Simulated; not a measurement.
Space group Fm-3m (No. 225). a = 5.495 Å, b = 5.495 Å, c = 5.495 Å, α = 90.00°, β = 90.00°, γ = 90.00°
```
atom site symmetry x y z
  Cd    4a m-3m  0.0000  0.0000  0.0000
   S    4b m-3m  0.5000  0.0000  0.0000
```

Equation of state of this CdS structure (not necessarily the ground state), with shape and atoms relaxed at each volume where symmetry leaves them free. Level of theory: DFT PBE, scalar-relativistic, plane waves, PAW.

Cutoff 420 eV; k points 12×12×12 on the computed 2-atom cell (Γ-centred); Gaussian smearing, width 0.01 eV; no spin polarisation.

```csv
V (Å³/atom),E − E(largest V) (meV/atom),P (GPa),gap on mesh (eV)
18.251,46.69,12.44,0.23
18.874,6.29,8.48,0.24
19.496,-20.00,5.16,0.25
20.118,-34.43,2.36,0.26
20.740,-38.87,0.00,0.26
21.362,-34.90,-1.99,0.25
21.985,-23.84,-3.66,0.24
22.814,0.00,-5.48,0.23
```

Fit a third-order Birch–Murnaghan equation to E(V).

V0 = 20.74 Å³/atom, B0 = 72 GPa, B0' = 4.7.

This rock-salt form isn't the usual stable structure of the compound.

Cost: 8 runs of about 0.41 core-minutes in all, on Arm Neoverse V2 (shared hosts).